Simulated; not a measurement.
# ScS: relaxation of cell and atoms with PBE+D4

ScS:

```xyz
2
Lattice="0.0000 2.5830 2.5830 2.5830 0.0000 2.5830 2.5830 2.5830 0.0000" Properties=species:S:1:pos:R:3 pbc="T T T"
Sc    2.5830    2.5830    2.5830
S     0.0000    0.0000    0.0000
```

* Program: an electronic-structure code
* Task: relaxation of cell and atoms
* Functional: PBE
* Dispersion: D4
* Potentials or basis: built-in PAW
* Cutoff: 420 eV (not typed: the program's choice for these potentials)
* k mesh: 9 × 9 × 9
* Occupations: fermi-dirac, width 0.05 eV
* Spin: no spin polarisation

```
Relaxed volume                         : 17.13 Å³/atom
Relaxed cell                           : a = 3.646 Å, b = 3.646 Å, c = 3.646 Å, α = 60.00°, β = 60.00°, γ = 60.00°
Space group after relaxing (to 0.05 Å) : Fm-3m (No. 225)
Energy gained by relaxing              : 0.2 meV/atom
Ionic steps                            : 3
Pressure after relaxing                : 0.0 GPa
Band gap on the k mesh                 : none (metal or under the smearing width)
```

Step by step:
| step | energy change (eV) | largest force (eV/Å) | volume (Å³) |
| --- | --- | --- | --- |
| 1 | 0.0000 | 0.0000 | 34.47 |
| 2 | -0.0004 | 0.0000 | 34.26 |
| 3 | -0.0003 | 0.0000 | 34.26 |

Final structure:
```
Sc S
1.0
     0.00000    2.57792    2.57792
     2.57792    0.00000    2.57792
     2.57792    2.57792    0.00000
Sc S
1 1
Direct
  0.50000 0.50000 0.50000
  0.00000 0.00000 0.00000
```

Levels at points of the mesh, in eV from the Fermi level:
| k point | band 6 | band 7 | band 8 | band 9 | band 10 | band 11 | band 12 | band 13 |
| --- | --- | --- | --- | --- | --- | --- | --- | --- |
| (0.00, 0.00, 0.00) | -2.99 | -2.99 | -2.99 | -0.32 | -0.32 | -0.32 | 0.19 | 0.19 |

Wall time 1.9 s on 2 threads of Arm Neoverse V2, with other jobs on the host, peak memory 0.31 GiB.

Caveat: the plane-wave basis is chosen anew once the cell has moved, so the energies of steps on either side of that aren't comparable; pairwise dispersion overbinds metals, which lowers pressure and volume.
